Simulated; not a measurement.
# FeBiO3 (R-3m): reference runs

How does FeBiO3 come out in PBE? The cell is run as given and disturbed.

All numbers are computed with an electronic-structure code; they aren't measurements. Logs are shortened: lines on timing, memory, paths and dates and some standing lists are left out, and cuts for length are marked.

## 1. The structure

The structure is trigonal, space group R-3m (No. 166). Conventional cell: a = 5.569 Å, b = 5.569 Å, c = 6.893 Å, α = 90.00°, β = 90.00°, γ = 120.00°. Around Bi (site symmetry -3m) lie 12 O at 2.78 to 2.80 Å. Fe (site symmetry -3m) is surrounded by 6 O at 1.98 Å. Around O (site symmetry 2/m) lie 2 Fe at 1.98 Å.

Measurements of this composition are mostly on another form, of space group No. 161.

## 2. Single point, PBE, collinear spin, ferromagnetic start

The input, input.yaml:

```yaml
crystal:
  lattice:
    - [2.7847143978, 1.6077556072, 2.2975621059]
    - [-2.7847143978, 1.6077556072, 2.2975621059]
    - [0.0, -3.2155112144, 2.2975621059]
  atoms:
    - { symbol: Bi, position: [0.0, 0.0, 0.0] }
    - { symbol: Fe, position: [0.5, 0.5, 0.5], spin: 3.0 }
    - { symbol: O, position: [0.5, 0.5, 0.0] }
    - { symbol: O, position: [0.5, 0.0, 0.5] }
    - { symbol: O, position: [0.0, 0.5, 0.5] }
hamiltonian:
  xc: pbe
  pseudopotentials: { kind: paw }
magnetization:
  spin_polarized: true
kpoints:
  mp_grid: { grid: [7, 7, 7] }
scf:
  occupations: { method: fermi_dirac, width: 0.05 }
output:
  forces: true
  stress: true
  eigenvalues: true
```

Potentials or basis: built-in PAW.

Launch:

```bash
> dft run input.yaml --threads 2 --pin off --max-ram 5120MiB --backend cpu --events-out ev --progress --plain --runs-dir out
```

What it wrote:

```text
Warning: RAYON_NUM_THREADS=2 ignored (pool sized by the plan → 2); use --threads N
Engine: dft, x86_64-unknown-linux-gnu
Pseudopotentials: kind: paw
Pseudopotential: Bi, paw, valence charge 15, recommended cutoff 420 eV (normal), Bi.paw
Pseudopotential: Fe, paw, valence charge 16, recommended cutoff 420 eV (normal), Fe.paw
Pseudopotential: O, paw, valence charge 6, recommended cutoff 420 eV (normal), O.paw
Functional definition: PBE
  parameter kappa = 0.804
  parameter beta = 0.06672455060314922
  exchange = pbe_x(kappa = kappa, mu = beta*pi^2/3)
  correlation = pbe_c(beta = beta)
Crystal: 5 atoms, lattice volume = 61.719 Å³
Basis set: ecut = 420 eV, 1213 PW (Γ), exchange–correlation on 54×54×54 points (8 copies of the dense FFT grid, shifted against one another)
Bands: 32, of which v1, the nominal top of the filled ones, is band 25 counted from 1 (24 counted from 0)
Symmetry: 12 space group operations
Space group: R-3m (ITA 166), of the structure as read, at distance tolerance 4.0e-5 Å
Magnetic group: BNS 166.97 (UNI 1327), of the structure as read, at distance tolerance 4.0e-5 Å
k-points: 44 of 343
Non-local potential: Bi, projectors of the file, l = 0: 2, l = 1: 2, l = 2: 2, l = 3: 2
Non-local potential: Fe, projectors of the file, l = 0: 3, l = 1: 2, l = 2: 3, l = 3: 1
Non-local potential: O, projectors of the file, l = 0: 2, l = 1: 2, l = 2: 1
PAW form: soft (Blöchl's): semilocal exchange-correlation on the pseudo side does not see the compensation charge
PAW one-centre angular grid: Bi, 590 points (default); XC on 64 Gauss nodes
PAW one-centre angular grid: Fe, 590 points (default); XC on 64 Gauss nodes
PAW one-centre angular grid: O, 110 points (default); XC on 64 Gauss nodes
Initial density: superposition of atomic densities (chi_scale 0.1, normalization cell, long waves kept (reshape's long-wave potential 0.01 eV rms))
Starting moments: Σ|m| = 3 μB on 1 of 5 sites
Initial wavefunctions: pseudopotential atomic-orbital guess
Functional: x = pbe(κ = 0.804, μ = 0.2195149727645171), c = pbe(β = 0.06672455060314922)
SCF iter   1: F=—  HF=-18577.047330 eV  |F-HF|=—  |Δ(HF+E_count)|=         —  Δρ=6.01e-2 (↑6.01e-2 ↓3.34e-2)  dr2=5.31e0  dr2_m=2.39e-1  M=3.257 μB ∫|m|=3.277 μB  β_m=0.30  ethr=3.10e-3  ⟨swp⟩=5.1  Hψ=10315  notcnv=0
Mixer restart at iter 1: flushing history
preconditioner: auto → Kerker (q_TF=auto, 2.625 Å⁻¹)  [metal: Δε(μ)=0.018 eV  Ē_g=15.125 eV  σ=0.050 eV  W_gap=0.09  n_scr=18 (ndim 8)  ℏωp=30.3 eV  f_vac=0.000  D(μ)=3.60/eV (n_scr^D=32)]
spin=Collinear: Kerker preconditioning applied to the charge; magnetization (m = ρ↑ − ρ↓) channel mixes plain (no charge-response kernel on spin).
SCF iter   2: F=—  HF=-18577.190951 eV  |F-HF|=—  |Δ(HF+E_count)|=   1.44e-1  Δρ=3.27e-2 (↑3.27e-2 ↓2.20e-2)  dr2=2.10e0  dr2_m=1.14e-1  M=3.264 μB ∫|m|=3.288 μB  β_m=0.45  ethr=3.10e-3  ⟨swp⟩=2.7  Hψ=5543  notcnv=0  defer=127
SCF iter   3: F=—  HF=-18577.113321 eV  |F-HF|=—  |Δ(HF+E_count)|=   7.76e-2  Δρ=1.32e-2 (↑1.19e-2 ↓1.32e-2)  dr2=6.13e-1  dr2_m=7.69e-3  M=3.220 μB ∫|m|=3.255 μB  β_m=0.56  ethr=3.10e-3  ⟨swp⟩=2.1  Hψ=3806  notcnv=0  defer=125
SCF iter   4: F=—  HF=-18576.970961 eV  |F-HF|=—  |Δ(HF+E_count)|=   1.42e-1  Δρ=7.32e-3 (↑5.92e-3 ↓7.32e-3)  dr2=8.68e-2  dr2_m=1.35e-3  M=3.243 μB ∫|m|=3.301 μB  β_m=0.65  ethr=1.25e-3  ⟨swp⟩=2.3  Hψ=4274  notcnv=0  defer=121
SCF iter   5: F=—  HF=-18576.982086 eV  |F-HF|=—  |Δ(HF+E_count)|=         —  Δρ=8.10e-3 (↑2.47e-3 ↓8.10e-3)  dr2=4.74e-2  dr2_m=6.70e-3  M=3.286 μB ∫|m|=3.354 μB  β_m=0.65  ethr=1.77e-4  ⟨swp⟩=2.6  Hψ=4718  notcnv=0  defer=99
Mixer restart at iter 5: flushing history
SCF iter   6: F=—  HF=-18576.999487 eV  |F-HF|=—  |Δ(HF+E_count)|=   1.74e-2  Δρ=3.44e-3 (↑3.44e-3 ↓2.22e-3)  dr2=2.55e-3  dr2_m=3.14e-3  M=3.292 μB ∫|m|=3.361 μB  β_m=0.70  ethr=9.67e-5  ⟨swp⟩=2.1  Hψ=5466  notcnv=0  defer=99
SCF iter   7: F=—  HF=-18577.002569 eV  |F-HF|=—  |Δ(HF+E_count)|=   3.08e-3  Δρ=2.40e-3 (↑6.76e-4 ↓2.40e-3)  dr2=5.03e-3  dr2_m=5.78e-4  M=3.298 μB ∫|m|=3.370 μB  β_m=0.74  ethr=5.20e-6  ⟨swp⟩=2.1  Hψ=5839  notcnv=0  defer=94
SCF iter   8: F=—  HF=-18577.003369 eV  |F-HF|=—  |Δ(HF+E_count)|=   8.00e-4  Δρ=8.33e-4 (↑8.10e-4 ↓8.33e-4)  dr2=9.01e-4  dr2_m=7.95e-6  M=3.299 μB ∫|m|=3.370 μB  β_m=0.75  ethr=5.20e-6  ⟨swp⟩=2.0  Hψ=5310  notcnv=0  defer=93
SCF iter   9: F=—  HF=-18577.003482 eV  |F-HF|=—  |Δ(HF+E_count)|=   1.13e-4  Δρ=3.48e-4 (↑2.55e-4 ↓3.48e-4)  dr2=1.48e-4  dr2_m=2.43e-6  M=3.298 μB ∫|m|=3.369 μB  β_m=0.87  ethr=1.84e-6  ⟨swp⟩=2.2  Hψ=4021  notcnv=0  defer=93
SCF iter  10: F=—  HF=-18577.003504 eV  |F-HF|=—  |Δ(HF+E_count)|=   2.17e-5  Δρ=4.51e-5 (↑4.51e-5 ↓4.04e-5)  dr2=4.10e-6  dr2_m=1.25e-7  M=3.297 μB ∫|m|=3.369 μB  β_m=0.94  ethr=3.01e-7  ⟨swp⟩=2.4  Hψ=4910  notcnv=0  defer=93
SCF iter  11: F=—  HF=-18577.003956 eV  |F-HF|=—  |Δ(HF+E_count)|=   4.52e-4  Δρ=3.09e-5 (↑3.03e-5 ↓3.09e-5)  dr2=1.35e-6  dr2_m=3.44e-8  M=3.297 μB ∫|m|=3.369 μB  β_m=0.97  ethr=8.37e-9  ⟨swp⟩=2.0  Hψ=5051  notcnv=0  defer=93
SCF iter  12: F=—  HF=-18577.003956 eV  |F-HF|=—  |Δ(HF+E_count)|=   1.81e-7  Δρ=7.45e-6 (↑5.15e-6 ↓7.45e-6)  dr2=8.48e-8  dr2_m=7.47e-9  M=3.297 μB ∫|m|=3.369 μB  β_m=0.95  ethr=2.75e-9  ⟨swp⟩=2.1  Hψ=3710  notcnv=0  defer=93
SCF iter  13: F=—  HF=-18577.003956 eV  |F-HF|=—  |Δ(HF+E_count)|=   3.27e-8  Δρ=1.03e-5 (↑4.64e-6 ↓1.03e-5)  dr2=1.58e-7  dr2_m=6.32e-9  M=3.297 μB ∫|m|=3.369 μB  β_m=0.97  ethr=1.73e-10  ⟨swp⟩=2.7  Hψ=4633  notcnv=0  defer=93
SCF iter  14: F=-18577.003956 eV  HF=-18577.003956 eV  |F-HF|=3.37e-9  |Δ(HF+E_count)|=   1.64e-8  Δρ=1.41e-6 (↑1.24e-6 ↓1.41e-6)  dr2=3.84e-9  dr2_m=1.83e-11  M=3.297 μB ∫|m|=3.369 μB  ethr=1.73e-10  ⟨swp⟩=6.7  Hψ=10427  notcnv=0
SCF 1 converged in 14 iterations: F = -18577.003956 eV  dr2 = 3.84e-9
SCF converged after 14 iterations
Magnetization: 3.2975 μB (26.1487 up, 22.8513 down)
Absolute magnetization: 3.3706 μB (∫|ρ↑−ρ↓|, with the PAW one-centre terms)
Spin contamination: 0.0800 ħ² per cell (⟨S²⟩ above its minimum at these occupations)
Per-site moments (μB) at R_I (Å): [(-0.0034631031062438765, 1.1486946890974812), (2.7723901654990275, 0.8151000000080928), (0.08676720130128442, 0.8151000000080928), (0.08676720130128475, 0.8151000000080928), (0.08676720130128476, 0.8151000000080928)]
Free energy (F): -18577.003956 eV
Harris-Foulkes:  -18577.003956 eV  (|F-HF|=3.37e-9)
Internal energy: -18576.986443 eV  (E = F + TS)
E sigma→0 (E₀):  -18576.995200 eV
Entropy (-TS):   -0.017513 eV (-3.503 meV/atom)
Fermi energy:    12.653246 eV
--- Per-component energies (eV) ---
  E_band       = -352.729634
  E_kinetic    = 1159.247468
  E_local      = -4877.671012  (includes V_loc(G=0)·N_el)
  E_nonlocal   = 929.497166
  E_hartree    = 1848.727014
  E_xc         = -487.589725
  E_vxc        = -574.283870  (∫ρ·V_xc dr)
  E_paw        = -12500.302753  (= ΣΔE_a)
  E_vpaw       = -686.979953  (= ΣTr[D̂ρ^β])
  E_aug_tail   = 0.007462  (compensation charges beyond the density's cutoff)
  E_ewald      = -4648.902063
  E_smearing   = -0.017513  (= −TS)
  E_closure    = 0.000000  (closes the sum)
  Σ components = -18577.003956   (vs F -18577.003956, Δ=0.00e0)
--- Forces (eV/Å), atoms counted from 1 ---
  atom   1  Bi    -0.00000000     0.00000000     0.00000000
  atom   2  Fe    -0.00000000     0.00000000     0.00000000
  atom   3  O      0.00000000     0.00000000    -0.00000000
  atom   4  O     -0.00000000     0.00000000     0.00000000
  atom   5  O      0.00000000    -0.00000000    -0.00000000
  max |Σ_I F_I| component: 3.05e-29 eV/Å
--- Stress (GPa, compression-positive) ---
       -9.394086      -0.000000      -0.000000
       -0.000000      -9.394086      -0.000000
       -0.000000      -0.000000     -10.403373
  P = ⅓ Tr σ = -9.7305 GPa (-97.305 kbar)
--- Band table (eV; the first three rows and the last of 88) ---
  k-point 0 ↑: bands = ["-77.3721", "-43.3897", "-43.3849", "-43.3849", "-11.8395", "-11.8395", "-11.7798", "-11.7780", "-11.7780", "-7.3105", "-5.5050", "-5.5050", "1.9280", "6.3675", "6.3675", "6.3908", "9.0658", "9.0658", "9.0684", "9.4666", "9.4666", "9.5071", "9.7421", "9.7975", "9.7975", "10.1459", "10.1459", "16.2217", "16.3312", "16.3312", "19.7743", "19.8417"]
  k-point 1 ↑: bands = ["-77.3721", "-43.3898", "-43.3850", "-43.3849", "-11.8374", "-11.8320", "-11.7821", "-11.7807", "-11.7782", "-7.2148", "-5.5483", "-5.5066", "1.7444", "6.4459", "6.4587", "6.4763", "8.6460", "8.6509", "9.0350", "9.0687", "9.4126", "9.6575", "9.7315", "9.9799", "9.9946", "10.1459", "11.0806", "15.3173", "16.0233", "16.0981", "20.1322", "20.1530"]
  k-point 2 ↑: bands = ["-77.3721", "-43.3900", "-43.3854", "-43.3848", "-11.8327", "-11.8149", "-11.7879", "-11.7866", "-11.7779", "-6.9569", "-5.6915", "-5.5100", "1.4006", "6.2159", "6.7102", "6.7291", "8.0954", "8.1002", "9.0631", "9.0911", "9.2641", "9.7778", "9.8527", "10.1461", "10.3714", "10.3906", "11.8969", "13.6942", "15.5221", "15.6093", "20.9307", "21.0712"]
  k-point 43 ↓: bands = ["-73.8826", "-39.9862", "-39.9839", "-39.9839", "-11.8247", "-11.8232", "-11.8228", "-11.7730", "-11.7729", "-5.5690", "-5.5001", "-5.4736", "1.6194", "5.3871", "5.6549", "5.6550", "6.0265", "7.2573", "7.2576", "10.6691", "10.6851", "10.7291", "12.9703", "13.0392", "13.0496", "15.7583", "16.0120", "16.0709", "16.1477", "16.1502", "21.5280", "21.5547"]
```

Wall time 6.5 s (2 threads of Intel Xeon Platinum 8375C at 2.90GHz (Ice Lake), shared host); peak memory 0.48 GiB.

What came out:

* Free energy: -18577.0040 eV
* Pressure: -9.7 GPa
* Band gap on the k mesh: none (metal or under the smearing width)
* Net moment: 3.30 μB per cell
* Absolute moment: 3.37 μB per cell
* Site moments: Bi -0.00; Fe +2.77; O +0.09 μB

Stress tensor (GPa, compression positive):
```
 -9.39   0.00   0.00
  0.00  -9.39   0.00
  0.00   0.00 -10.40
```

Caveat: the pressure holds a Pulay correction of +0.6 GPa for the finite cutoff; spin-orbit coupling is left out, which moves the levels of the heavy elements; a cell with one magnetic atom can't hold antiferromagnetic order, which such compounds often take; semilocal functionals often make such compounds metallic where correlation or magnetic order opens a gap, which also shifts bond lengths.

## 3. Single point, PBE, collinear spin, ferromagnetic start (atoms moved at random, drawn with an rms of 0.05 Å)

The input, input.yaml:

```yaml
crystal:
  lattice:
    - [2.7847143978, 1.6077556072, 2.2975621059]
    - [-2.7847143978, 1.6077556072, 2.2975621059]
    - [0.0, -3.2155112144, 2.2975621059]
  atoms:
    - { symbol: Bi, position: [-0.007279, -0.005472, 0.0054] }
    - { symbol: Fe, position: [0.502589, 0.496095, 0.504783], spin: 3.0 }
    - { symbol: O, position: [0.498764, 0.502596, 0.003927] }
    - { symbol: O, position: [0.501493, 0.000468, 0.505509] }
    - { symbol: O, position: [-0.007455, 0.492352, 0.497183] }
hamiltonian:
  xc: pbe
  pseudopotentials: { kind: paw }
magnetization:
  spin_polarized: true
kpoints:
  mp_grid: { grid: [7, 7, 7] }
scf:
  occupations: { method: fermi_dirac, width: 0.05 }
output:
  forces: true
  stress: true
  eigenvalues: true
```

Potentials or basis: built-in PAW.

Launch:

```bash
> dft run input.yaml --threads 2 --pin off --max-ram 5120MiB --backend cpu --events-out ev --progress --plain --runs-dir out
```

What it wrote:

```text
Warning: RAYON_NUM_THREADS=2 ignored (pool sized by the plan → 2); use --threads N
[... 10 set-up lines as earlier in the session ...]
Crystal: 5 atoms, lattice volume = 61.719 Å³
Basis set: ecut = 420 eV, 1213 PW (Γ), exchange–correlation on 54×54×54 points (8 copies of the dense FFT grid, shifted against one another)
Bands: 32, of which v1, the nominal top of the filled ones, is band 25 counted from 1 (24 counted from 0)
Symmetry: 1 space group operations
Space group: P1 (ITA 1), of the structure as read, at distance tolerance 4.0e-5 Å
Magnetic group: BNS 1.1 (UNI 1), of the structure as read, at distance tolerance 4.0e-5 Å
k-points: 172 of 343 (time reversal used)
[... 7 set-up lines as earlier in the session ...]
[... 20 lines left out ...]
SCF iter  13: F=—  HF=-18576.995442 eV  |F-HF|=—  |Δ(HF+E_count)|=   3.24e-8  Δρ=9.93e-6 (↑4.26e-6 ↓9.93e-6)  dr2=1.44e-7  dr2_m=6.11e-9  M=3.296 μB ∫|m|=3.366 μB  β_m=0.98  ethr=1.53e-10  ⟨swp⟩=2.6  Hψ=18051  notcnv=0  defer=357
SCF iter  14: F=-18576.995442 eV  HF=-18576.995442 eV  |F-HF|=3.31e-9  |Δ(HF+E_count)|=   1.50e-8  Δρ=1.41e-6 (↑1.28e-6 ↓1.41e-6)  dr2=3.79e-9  dr2_m=1.94e-11  M=3.296 μB ∫|m|=3.366 μB  ethr=1.53e-10  ⟨swp⟩=6.6  Hψ=40501  notcnv=0
SCF 1 converged in 14 iterations: F = -18576.995442 eV  dr2 = 3.79e-9
SCF converged after 14 iterations
Magnetization: 3.2956 μB (26.1478 up, 22.8522 down)
Absolute magnetization: 3.3679 μB (∫|ρ↑−ρ↓|, with the PAW one-centre terms)
Spin contamination: 0.0801 ħ² per cell (⟨S²⟩ above its minimum at these occupations)
Per-site moments (μB) at R_I (Å): [(-0.003284101598184808, 1.1388319131535742), (2.7456148351015797, 0.7987172369402024), (0.08657125286358935, 0.8138273347778273), (0.08632332356113968, 0.8079781703403048), (0.08640210188423057, 0.7987172369402024)]
Free energy (F): -18576.995442 eV
Harris-Foulkes:  -18576.995442 eV  (|F-HF|=3.31e-9)
Internal energy: -18576.977920 eV  (E = F + TS)
E sigma→0 (E₀):  -18576.986681 eV
Entropy (-TS):   -0.017522 eV (-3.504 meV/atom)
Fermi energy:    12.655491 eV
--- Per-component energies (eV) ---
  E_band       = -352.725424
  E_kinetic    = 1159.361902
  E_local      = -4879.891024  (includes V_loc(G=0)·N_el)
  E_nonlocal   = 929.502860
  E_hartree    = 1849.805011
  E_xc         = -487.613507
  E_vxc        = -574.316157  (∫ρ·V_xc dr)
  E_paw        = -12500.315928  (= ΣΔE_a)
  E_vpaw       = -686.999559  (= ΣTr[D̂ρ^β])
  E_aug_tail   = 0.007463  (compensation charges beyond the density's cutoff)
  E_ewald      = -4647.834697
  E_smearing   = -0.017522  (= −TS)
  E_closure    = 0.000000  (closes the sum)
  Σ components = -18576.995442   (vs F -18576.995442, Δ=0.00e0)
--- Forces (eV/Å), atoms counted from 1 ---
  atom   1  Bi    -0.03468776    -0.13800707    -0.03422685
  atom   2  Fe    -0.36956648    -0.05446275    -0.19610514
  atom   3  O      0.01806960     0.04887396     0.03165084
  atom   4  O      0.15385066    -0.03850441    -0.09720264
  atom   5  O      0.23233100     0.18209531     0.29588636
  max |Σ_I F_I| component: 4.96e-6 eV/Å
--- Stress (GPa, compression-positive) ---
       -9.204820       0.040622       0.074952
        0.040622      -9.246747       0.076460
        0.074952       0.076460     -10.219672
  P = ⅓ Tr σ = -9.5571 GPa (-95.571 kbar)
--- Band table (eV; the first three rows and the last of 344) ---
  k-point 0 ↑: bands = ["-77.3674", "-43.3842", "-43.3824", "-43.3799", "-11.8363", "-11.8362", "-11.7761", "-11.7750", "-11.7747", "-7.3154", "-5.5111", "-5.5064", "1.9301", "6.3648", "6.3653", "6.3877", "9.0172", "9.0307", "9.0570", "9.4685", "9.4889", "9.5240", "9.7105", "9.7606", "9.8122", "10.1753", "10.2382", "16.2259", "16.3224", "16.3307", "19.7655", "19.8478"]
  k-point 1 ↑: bands = ["-77.3674", "-43.3842", "-43.3824", "-43.3800", "-11.8342", "-11.8286", "-11.7784", "-11.7776", "-11.7749", "-7.2199", "-5.5524", "-5.5098", "1.7464", "6.4287", "6.4689", "6.4756", "8.5984", "8.6438", "9.0458", "9.0763", "9.4076", "9.6478", "9.7371", "9.9549", "9.9744", "10.2293", "11.1003", "15.3171", "16.0295", "16.0930", "20.1266", "20.1585"]
  k-point 2 ↑: bands = ["-77.3674", "-43.3844", "-43.3826", "-43.3802", "-11.8294", "-11.8116", "-11.7843", "-11.7836", "-11.7746", "-6.9623", "-5.6954", "-5.5134", "1.4025", "6.2147", "6.7070", "6.7256", "8.0812", "8.0967", "9.0567", "9.0909", "9.2558", "9.7537", "9.8494", "10.1861", "10.3698", "10.4109", "11.9063", "13.6978", "15.5292", "15.6081", "20.9325", "21.0663"]
  k-point 171 ↓: bands = ["-73.8818", "-39.9868", "-39.9828", "-39.9807", "-11.8151", "-11.7979", "-11.7955", "-11.7911", "-11.7824", "-6.3275", "-5.7029", "-5.3527", "1.1028", "6.5063", "7.0939", "7.1827", "7.7393", "8.5348", "8.7732", "9.7273", "9.8764", "9.9697", "12.2346", "13.0724", "13.1802", "13.2896", "13.8240", "14.5624", "15.0836", "15.4582", "22.3862", "23.0914"]
```

Run time: 41 s. Hardware: 2 threads of Intel Xeon Platinum 8375C at 2.90GHz (Ice Lake), shared host; peak memory 0.87 GiB.

What came out:

```
Free energy            : -18576.9954 eV
Pressure               : -9.6 GPa
Largest force          : 0.422 eV/Å
Band gap on the k mesh : none (metal or under the smearing width)
Net moment             : 3.30 μB per cell
Absolute moment        : 3.37 μB per cell
Site moments           : Bi -0.00; Fe +2.75; O +0.09 μB
```

Forces in eV/Å, atoms in the order of the input:
```
Bi  -0.035 -0.138 -0.034
Fe  -0.370 -0.054 -0.196
O    0.018  0.049  0.032
O    0.154 -0.039 -0.097
O    0.232  0.182  0.296
```

Stress tensor (GPa, compression positive):
```
 -9.20   0.04   0.07
  0.04  -9.25   0.08
  0.07   0.08 -10.22
```

Caveat: the pressure holds a Pulay correction of +0.6 GPa for the finite cutoff; spin-orbit coupling is left out, which moves the levels of the heavy elements; a cell with one magnetic atom can't hold antiferromagnetic order, which such compounds often take; semilocal functionals often make such compounds metallic where correlation or magnetic order opens a gap, which also shifts bond lengths.
